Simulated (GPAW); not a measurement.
HgTe, 4 atoms in the cell. The typed cell holds 4 atoms: a = 4.580 Å, b = 4.580 Å, c = 5.798 Å, α = 90.00°, β = 90.00°, γ = 98.40°. The cell comes from a database or a generator and needn't be the stable form of this composition. The cell isn't the ideal one: atoms moved at random, drawn with an rms of 0.05 Å.

```yaml
Program: GPAW 26.7.0
Task: single point
Functional: PBEsol
Potentials_or_basis: PAW data sets generated in the run's folder for this functional
Cutoff: 600 eV
Basis: pw
k_mesh: 6 × 6 × 5
Occupations: fermi-dirac, width 0.05 eV
Spin: no spin polarisation
Maxiter: 150
```

Potentials or basis: PAW data sets generated in the run's folder for this functional, pw.

Command:

```sh
$ gpaw-setup -f PBEsol Hg Te
$ OMP_NUM_THREADS=1 python run.py
```

Hardware: 1 thread of AMD EPYC 9R45 96-Core Processor (Zen 5), on a shared host.

Task: How long does it take, and how much memory?

Result: It took 120 s on 1 thread of AMD EPYC 9R45 96-Core Processor (Zen 5), on a shared host, peak memory 0.44 GiB. Counts: scf iterations 11, plane waves 4052, bands 31, k points 92.
